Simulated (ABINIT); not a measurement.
Crystal: AlAs.

```
As Al
1.0
     0.00000    2.83040    2.83040
     2.83040    0.00000    2.83040
     2.83040    2.83040    0.00000
As Al
1 1
Direct
  0.75000 0.75000 0.75000
  0.00000 0.00000 0.00000
```

Base run:

```yaml
Program: ABINIT 10.8.3 (patched build)
Functional: PBE
Potentials_or_basis: JTH PAW PBE v2.0
Cutoff: 544 eV
k_mesh: 6 × 6 × 6
Occupations: fermi-dirac, width 0.05 eV
Spin: no spin polarisation
```

Its results: band gap on the k mesh 1.44 eV, indirect (least direct gap 2.04 eV); pressure 2.6 GPa.

Task: The run is repeated on the same cell with these changes: k mesh from 6 × 6 × 6 to 3 × 3 × 3. What comes out?

Result: Band gap on the k mesh 1.93 eV, indirect (least direct gap 2.03 eV); pressure 3.7 GPa.

Caveats: some runs use coarse meshes; an odd mesh through Γ misses points on the zone boundary, where band edges often lie (some runs).

Of two timed runs behind this (PBE single point; inputs of 2 atoms), the shorter took 6.8 s of wall time and the longer 13 s, on one thread of Intel Xeon Platinum 8259CL (Skylake/Cascade Lake). Launch command: `abinit run.abi > log 2>&1`. The hosts were shared, so the times are rough.
